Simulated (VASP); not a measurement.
A run of VASP 6.6.1:

The input INCAR:

```
ALGO = Normal ; EDIFF = 1E-6
ENCUT = 520 ; GGA = PS
ISIF = 2 ; ISMEAR = 0
LASPH = True ; LCHARG = False
LREAL = False ; LWAVE = False
NBANDS = 13 ; NELM = 100
PREC = Accurate ; SIGMA = 0.15
```

Contents of KPOINTS:

```
k-points
0
Gamma
  18 18 18
```

Contents of POSCAR:

```
O
1.0
    0.0000000000      2.1708564400      2.1708564400
    2.1708564400      0.0000000000      2.1708564400
    2.1708564400      2.1708564400      0.0000000000
O
2
Direct
    0.2500000000      0.2500000000      0.2500000000
    0.0000000000      0.0000000000      0.0000000000
```

Potentials or basis: VASP PAW PBE potentials, release 64 (O).

Launch:

```sh
$ cat potpaw_PBE.64/O/POTCAR > POTCAR
$ mpirun -np 1 vasp_std > vasp.out
```

Hardware: 1 thread of Intel(R) Xeon(R) 6975P-C (Granite Rapids), with other jobs on the host.

**Question.** Estimate the wall time of this run.

**Answer.** Wall time 11 s on 1 thread of Intel(R) Xeon(R) 6975P-C (Granite Rapids) (shared host), peak memory 0.15 GiB. Counts: scf iterations 10, k points 195.
